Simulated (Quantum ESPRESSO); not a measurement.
# Ge (Fd-3m) in Quantum ESPRESSO: settings compared

Aim: see how the results for Ge move with the level of theory and the settings. Levels: AM05+D4, SCAN+D4, r2SCAN. Tasks: equation of state, single point.

All numbers are computed with Quantum ESPRESSO 7.5; they aren't measurements. Logs are shortened: lines on timing, memory, paths and dates and some standing lists are left out, and cuts for length are marked.

**What was measured.**

From “Sub-monolayer structures of Ag overlayers on Ge(111): experimental observations and first-principles study”, 2019, arxiv:1908.00180, for a bulk crystal of Ge: bulk modulus 75.8 GPa.

The runs below are set against these values where they give the same quantity.

**1. The structure**

It takes space group Fd-3m (No. 227, cubic). The conventional cell has a = 5.658 Å, b = 5.658 Å, c = 5.658 Å, α = 90.00°, β = 90.00°, γ = 90.00°. Ge (site symmetry -43m) is surrounded by 4 Ge at 2.45 Å.

**2. Equation of state, AM05+D4**

run.py

```python
import numpy as np
from ase.calculators.espresso import Espresso, EspressoProfile
import spglib
from ase import Atoms
from ase.io import read

atoms = read('Ge.cif')
cell, pos, num = spglib.standardize_cell((atoms.cell[:], atoms.get_scaled_positions(), atoms.numbers), to_primitive=True, symprec=1e-4)
atoms = Atoms(numbers=num, cell=cell, scaled_positions=pos, pbc=True)

input_data = {
    'control': {'calculation': 'scf', 'prefix': 'pwscf', 'outdir': './tmp', 'tprnfor': True, 'tstress': True, 'disk_io': 'nowf'},
    'system': {'ecutwfc': 78.0, 'nbnd': 21, 'input_dft': 'XC-000I-000I-120L-135L-000I-000I', 'occupations': 'smearing', 'smearing': 'fd', 'degauss': 0.00367493},
    'electrons': {'conv_thr': 4e-10, 'electron_maxstep': 120, 'mixing_beta': 0.5},
}
pseudopotentials = {'Ge': 'Ge.upf'}
profile = EspressoProfile(command='pw.x', pseudo_dir='pseudo')
dft = Espresso(profile=profile, input_data=input_data, pseudopotentials=pseudopotentials, kpts=(8, 8, 8), koffset=(0, 0, 0))
from ase.calculators.mixing import SumCalculator
from dftd4.ase import DFTD4
d4 = DFTD4(method='am05')
atoms.calc = SumCalculator([dft, d4])

from ase.eos import EquationOfState
from ase.units import GPa
cell, v, e = atoms.cell.copy(), [], []
for x in [0.94, 0.96, 0.98, 1.0, 1.02, 1.04, 1.06]:
    atoms.set_cell(cell * x ** (1 / 3), scale_atoms=True)
    v.append(atoms.get_volume() / len(atoms))
    e.append(atoms.get_potential_energy() / len(atoms))
    print(f'V {v[-1]:.6f} A^3/atom  E {e[-1]:.8f} eV/atom')
v0, e0, b0 = EquationOfState(v, e, eos='birchmurnaghan').fit()
print(f'V0 {v0:.5f} A^3/atom  E0 {e0:.6f} eV/atom  B0 {b0 / GPa:.2f} GPa')
```

Ge.cif

```cif
data_Ge
_cell_length_a 5.65782000
_cell_length_b 5.65782000
_cell_length_c 5.65782000
_cell_angle_alpha 90.00000000
_cell_angle_beta 90.00000000
_cell_angle_gamma 90.00000000
_space_group_name_H-M_alt 'Fd-3m'
_space_group_name_Hall 'F 4d 2 3 -1d'
_space_group_IT_number 227
loop_
_space_group_symop_operation_xyz
'x,y,z'
'-y+1/4,x+1/4,z+1/4'
'-x,-y+1/2,z+1/2'
'y+3/4,-x+1/4,z+3/4'
'x,-y,-z'
'-y+1/4,-x+3/4,-z+3/4'
'-x,y+1/2,-z+1/2'
'y+3/4,x+3/4,-z+1/4'
'z,x,y'
'z+1/4,-y+1/4,x+1/4'
'z+1/2,-x,-y+1/2'
'z+3/4,y+3/4,-x+1/4'
'-z,x,-y'
'-z+3/4,-y+1/4,-x+3/4'
'-z+1/2,-x,y+1/2'
'-z+1/4,y+3/4,x+3/4'
'y,z,x'
'x+1/4,z+1/4,-y+1/4'
'-y+1/2,z+1/2,-x'
'-x+1/4,z+3/4,y+3/4'
'-y,-z,x'
'-x+3/4,-z+3/4,-y+1/4'
'y+1/2,-z+1/2,-x'
'x+3/4,-z+1/4,y+3/4'
'-x+1/4,-y+1/4,-z+1/4'
'y,-x,-z'
'x+1/4,y+3/4,-z+3/4'
'-y+1/2,x,-z+1/2'
'-x+1/4,y+1/4,z+1/4'
'y,x+1/2,z+1/2'
'x+1/4,-y+3/4,z+3/4'
'-y+1/2,-x+1/2,z'
'-z+1/4,-x+1/4,-y+1/4'
'-z,y,-x'
'-z+3/4,x+1/4,y+3/4'
'-z+1/2,-y+1/2,x'
'z+1/4,-x+1/4,y+1/4'
'z+1/2,y,x+1/2'
'z+3/4,x+1/4,-y+3/4'
'z,-y+1/2,-x+1/2'
'-y+1/4,-z+1/4,-x+1/4'
[... 89 lines left out ...]
'-z+1/4,x+1/4,y+1/4'
'-z,-y+1/2,x+1/2'
'z+3/4,-x+1/4,y+3/4'
'z,y,x'
'z+1/4,x+1/4,-y+1/4'
'z+1/2,-y+1/2,-x'
'-y+3/4,-z+1/4,-x+3/4'
'-x+1/2,-z,y+1/2'
'y+1/4,-z+3/4,x+3/4'
'x+1/2,-z+1/2,-y'
'y+3/4,z+1/4,-x+3/4'
'x,z+1/2,y+1/2'
'-y+1/4,z+3/4,x+3/4'
'-x,z,-y'
'x+1/2,y+1/2,z'
'-y+3/4,x+3/4,z+1/4'
'-x+1/2,-y,z+1/2'
'y+1/4,-x+3/4,z+3/4'
'x+1/2,-y+1/2,-z'
'-y+3/4,-x+1/4,-z+3/4'
'-x+1/2,y,-z+1/2'
'y+1/4,x+1/4,-z+1/4'
'z+1/2,x+1/2,y'
'z+3/4,-y+3/4,x+1/4'
'z,-x+1/2,-y+1/2'
'z+1/4,y+1/4,-x+1/4'
'-z+1/2,x+1/2,-y'
'-z+1/4,-y+3/4,-x+3/4'
'-z,-x+1/2,y+1/2'
'-z+3/4,y+1/4,x+3/4'
'y+1/2,z+1/2,x'
'x+3/4,z+3/4,-y+1/4'
'-y,z,-x'
'-x+3/4,z+1/4,y+3/4'
'-y+1/2,-z+1/2,x'
'-x+1/4,-z+1/4,-y+1/4'
'y,-z,-x'
'x+1/4,-z+3/4,y+3/4'
'-x+3/4,-y+3/4,-z+1/4'
'y+1/2,-x+1/2,-z'
'x+3/4,y+1/4,-z+3/4'
'-y,x+1/2,-z+1/2'
'-x+3/4,y+3/4,z+1/4'
'y+1/2,x,z+1/2'
'x+3/4,-y+1/4,z+3/4'
'-y,-x,z'
'-z+3/4,-x+3/4,-y+1/4'
'-z+1/2,y+1/2,-x'
'-z+1/4,x+3/4,y+3/4'
'-z,-y,x'
'z+3/4,-x+3/4,y+1/4'
'z,y+1/2,x+1/2'
'z+1/4,x+3/4,-y+3/4'
'z+1/2,-y,-x+1/2'
'-y+3/4,-z+3/4,-x+1/4'
'-x+1/2,-z+1/2,y'
'y+1/4,-z+1/4,x+1/4'
'x+1/2,-z,-y+1/2'
'y+3/4,z+3/4,-x+1/4'
'x,z,y'
'-y+1/4,z+1/4,x+1/4'
'-x,z+1/2,-y+1/2'
loop_
_atom_site_label
_atom_site_type_symbol
_atom_site_symmetry_multiplicity
_atom_site_Wyckoff_symbol
_atom_site_fract_x
_atom_site_fract_y
_atom_site_fract_z
_atom_site_occupancy
Ge1 Ge 8 a 0.2500000000 0.2500000000 0.2500000000 1
```

Potentials or basis: PseudoDojo 0.4.1 SR PBE standard.

Started as:

```console
$ OMP_NUM_THREADS=1 python run.py
```

The log of the run:

```text
V 21.280668 A^3/atom  E -2422.04267650 eV/atom
V 21.733448 A^3/atom  E -2422.05234035 eV/atom
V 22.186228 A^3/atom  E -2422.05723203 eV/atom
V 22.639008 A^3/atom  E -2422.05793552 eV/atom
V 23.091788 A^3/atom  E -2422.05500055 eV/atom
V 23.544568 A^3/atom  E -2422.04872873 eV/atom
V 23.997348 A^3/atom  E -2422.03948362 eV/atom
V0 22.49591 A^3/atom  E0 -2422.058159 eV/atom  B0 67.74 GPa
```

espresso.pwi:

```text
&CONTROL
   calculation      = 'scf'
   tstress          = .true.
   tprnfor          = .true.
   outdir           = './tmp'
   prefix           = 'pwscf'
   disk_io          = 'nowf'
   pseudo_dir       = 'pseudo'
/
&SYSTEM
   nbnd             = 21
   ecutwfc          = 78.0
   occupations      = 'smearing'
   degauss          = 0.00367493
   smearing         = 'fd'
   input_dft        = 'XC-000I-000I-120L-135L-000I-000I'
   ntyp             = 1
   nat              = 2
   ibrav            = 0
/
&ELECTRONS
   electron_maxstep = 120
   conv_thr         = 4e-10
   mixing_beta      = 0.5
/
&IONS
/
&CELL
/
&FCP
/
&RISM
/
ATOMIC_SPECIES
Ge 72.63 Ge.upf

K_POINTS automatic
8 8 8  0 0 0

CELL_PARAMETERS angstrom
0.00000000000000 2.88439290947843 2.88439290947843
2.88439290947843 0.00000000000000 2.88439290947843
2.88439290947843 2.88439290947843 0.00000000000000

ATOMIC_POSITIONS angstrom
Ge 1.4421964547 1.4421964547 1.4421964547  
Ge 0.0000000000 0.0000000000 0.0000000000
```

espresso.pwo:

```text
This program is part of the open-source Quantum ESPRESSO suite
     for quantum simulation of materials; please cite
         "P. Giannozzi et al., J. Phys.:Condens. Matter 21 395502 (2009);
         "P. Giannozzi et al., J. Phys.:Condens. Matter 29 465901 (2017);
         "P. Giannozzi et al., J. Chem. Phys. 152 154105 (2020);
     in publications or presentations arising from this work. More details at

Warning: card &CELL ignored
Warning: card &FCP ignored
Warning: card &RISM ignored

     IMPORTANT: XC functional enforced from input :
     Exchange-correlation= XC-000I-000I-120L-135L-000I-000I
                           (   0   0 120 135   0   0   0)
     Any further DFT definition will be discarded
     Please, verify this is what you really want

     Message from routine setup:
     using ibrav=0 with symmetry is DISCOURAGED, use correct ibrav instead

     G-vector sticks info
     --------------------
     sticks:   dense  smooth     PW     G-vecs:    dense   smooth      PW
     Sum        1285    1285    379                30347    30347    4813

     Using Slab Decomposition

     bravais-lattice index     =            0
     lattice parameter (alat)  =       7.7085  a.u.
     unit-cell volume          =     323.8843 (a.u.)^3
     number of atoms/cell      =            2
     number of atomic types    =            1
     number of electrons       =        28.00
     number of Kohn-Sham states=           21
     kinetic-energy cutoff     =      78.0000  Ry
     charge density cutoff     =     312.0000  Ry
     scf convergence threshold =      4.0E-10
     mixing beta               =       0.5000
     number of iterations used =            8  plain     mixing
     Exchange-correlation= XC-000I-000I-120L-135L-000I-000I
                           (   0   0 120 135   0   0   0)

     celldm(1)=   7.708472  celldm(2)=   0.000000  celldm(3)=   0.000000
     celldm(4)=   0.000000  celldm(5)=   0.000000  celldm(6)=   0.000000

     crystal axes: (cart. coord. in units of alat)
               a(1) = (   0.000000   0.707107   0.707107 )
               a(2) = (   0.707107   0.000000   0.707107 )
               a(3) = (   0.707107   0.707107   0.000000 )

[... 76 lines left out ...]

     Self-consistent Calculation

     iteration #  1     ecut=    78.00 Ry     beta= 0.50
     Davidson diagonalization with overlap
     ethr =  1.00E-02,  avg # of iterations =  5.3

     Threshold (ethr) on eigenvalues was too large:
     Diagonalizing with lowered threshold

     Davidson diagonalization with overlap
     ethr =  1.26E-04,  avg # of iterations =  2.5

     total energy              =    -356.00732183 Ry
     estimated scf accuracy    <       0.03549255 Ry
[... 50 lines left out ...]
     iteration #  9     ecut=    78.00 Ry     beta= 0.50
     Davidson diagonalization with overlap
     ethr =  1.09E-11,  avg # of iterations =  2.1

     End of self-consistent calculation

          k = 0.0000 0.0000 0.0000 (  3719 PWs)   bands (ev):

   -15.9154 -15.9154 -15.9154 -15.8854 -15.8854 -15.6992 -15.6992 -15.6992
   -15.6918 -15.6918  -3.6819   8.1387   8.6742   8.6742   8.6742  11.1958
    11.1958  11.1958  14.9725  17.9817  17.9817
[... 111 lines left out ...]
   -15.9601 -15.9463 -15.8680 -15.8170 -15.7964 -15.7835 -15.7800 -15.7362
   -15.6521 -15.6397  -0.4789   0.5464   4.6361   6.2087   9.8622  12.6349
    15.5260  15.7612  16.5819  18.3328  21.6300

          k =-0.7071 0.0000 0.0000 (  3812 PWs)   bands (ev):

   -15.9455 -15.9455 -15.8699 -15.8699 -15.7863 -15.7863 -15.7354 -15.7354
   -15.6524 -15.6524  -0.0183  -0.0183   5.7952   5.7952   9.4963   9.4963
    17.6918  17.6918  19.6973  19.6973  21.1934

          k = 0.3536 0.1768 0.0000 (  3762 PWs)   bands (ev):
[... 31 lines left out ...]
   -15.9588 -15.9498 -15.8623 -15.8205 -15.7978 -15.7936 -15.7656 -15.7406
   -15.6497 -15.6416  -0.9974   1.1367   4.6743   6.1340  11.2289  13.0462
    13.5292  15.1658  16.6757  18.1135  21.5309

          k =-0.7071 0.1768-0.0000 (  3774 PWs)   bands (ev):

   -15.9520 -15.9520 -15.8535 -15.8535 -15.7877 -15.7877 -15.7495 -15.7495
   -15.6468 -15.6468   0.0212   0.0212   5.3715   5.3715  10.6096  10.6096
    15.9584  15.9584  19.2815  19.2816  21.1838

          k =-0.7071 0.3536 0.0000 (  3736 PWs)   bands (ev):

   -15.9573 -15.9573 -15.8333 -15.8333 -15.7924 -15.7924 -15.7643 -15.7643
   -15.6421 -15.6421   0.0625   0.0625   5.0389   5.0389  12.7505  12.7505
    13.3615  13.3615  19.2420  19.2420  21.2530

     the Fermi energy is     8.6195 ev

!    total energy              =    -356.00724938 Ry
     estimated scf accuracy    <          5.4E-11 Ry
     smearing contrib. (-TS)   =      -0.00008529 Ry
     internal energy E=F+TS    =    -356.00716409 Ry

     The total energy is F=E-TS. E is the sum of the following terms:
     one-electron contribution =    -189.13095010 Ry
     hartree contribution      =     112.71403692 Ry
     xc contribution           =     -85.88853016 Ry
     ewald contribution        =    -193.70172075 Ry

     convergence has been achieved in   9 iterations

     Forces acting on atoms (cartesian axes, Ry/au):

     atom    1 type  1   force =    -0.00000000   -0.00000000   -0.00000000
     atom    2 type  1   force =     0.00000000    0.00000000    0.00000000

     Total force =     0.000000     Total SCF correction =     0.000000

     Computing stress (Cartesian axis) and pressure

          total   stress  (Ry/bohr**3)                   (kbar)     P=      -27.60
  -0.00018760  -0.00000000  -0.00000000          -27.60       -0.00       -0.00
  -0.00000000  -0.00018760  -0.00000000           -0.00      -27.60       -0.00
  -0.00000000  -0.00000000  -0.00018760           -0.00       -0.00      -27.60

=------------------------------------------------------------------------------=
   JOB DONE.
=------------------------------------------------------------------------------=
```

It took 4.1 min on 1 thread of AMD EPYC 7B13 (Zen 3), shared host; peak memory 0.1 GiB.

Results:

```
Equilibrium volume                      : 22.50 Å³/atom
Bulk modulus                            : 68 GPa
Pressure derivative of the bulk modulus : 4.9 (rough: it moves with the points fitted)
```

Energy against volume, from the lowest point:
```
volume (Å³/atom)  energy (meV/atom)
          21.281              15.26
          21.733               5.60
          22.186               0.70
          22.639               0.00
          23.092               2.93
          23.545               9.21
          23.997              18.45
```

Caveat: the potentials were made for another functional, which shifts forces and pressure.

(Continued in part 2 of 2.)
